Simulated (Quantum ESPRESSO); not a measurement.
The system is SnAu (Yuanjiangite).

```
CELL_PARAMETERS angstrom
4.31400 0.00000 0.00000
-2.15700 3.73603 0.00000
0.00000 0.00000 5.51200
ATOMIC_POSITIONS crystal
Au 0.00000 0.00000 0.50000
Au 0.00000 0.00000 0.00000
Sn 0.66667 0.33333 0.75000
Sn 0.33333 0.66667 0.25000
```

```yaml
Program: Quantum ESPRESSO 7.5
Task: single point
Functional: PBEsol
Potentials_or_basis: GBRV 1.5 PBEsol
Cutoff: 925 eV
Density_cutoff: 7401 eV
k_mesh: 7 × 7 × 5
Occupations: fermi-dirac, width 0.05 eV
Spin: no spin polarisation
```

On this cell: pressure 1.2 GPa; largest force under 0.003 eV/Å; band gap on the k mesh none (metal or under the smearing width).

The same run follows on a disturbed copy (atoms moved at random, drawn with an rms of 0.05 Å):

```
Au Sn
1.0
     4.31400    0.00000    0.00000
    -2.15700    3.73603    0.00000
     0.00000    0.00000    5.51200
Au Sn
2 2
Cartesian
  -0.0114 0.0157 2.7666
  0.0217 0.0098 -0.0384
  2.1198 1.2082 4.1282
  -0.0060 2.4964 1.4096
```

Question: What changes?

Answer: The energy (extrapolated to zero smearing) moves by +7.5 meV/atom; pressure 1.4 GPa; largest force 0.642 eV/Å; band gap on the k mesh none (metal or under the smearing width).

Forces in eV/Å, atoms in the order of the input:
```
Au  -0.114 -0.155 -0.462
Au  -0.195 -0.153  0.592
Sn   0.273  0.285  0.038
Sn   0.036  0.024 -0.168
```

Stress tensor (GPa, compression positive):
```
 1.57  0.42 -0.03
 0.42  0.62 -0.04
-0.03 -0.04  2.10
```

Timing: of two timed runs behind this (PBEsol single point; inputs of 4 atoms), the shorter took 96 s of wall time and the longer 5.6 min, on 2 MPI ranks of Intel Xeon Platinum 8175M (Skylake/Cascade Lake). Launch command of the longer: `OMP_NUM_THREADS=1 mpirun -n 2 pw.x -nk 2 -in pw.in > pw.out`. The hosts were shared with other jobs, which can slow a run.
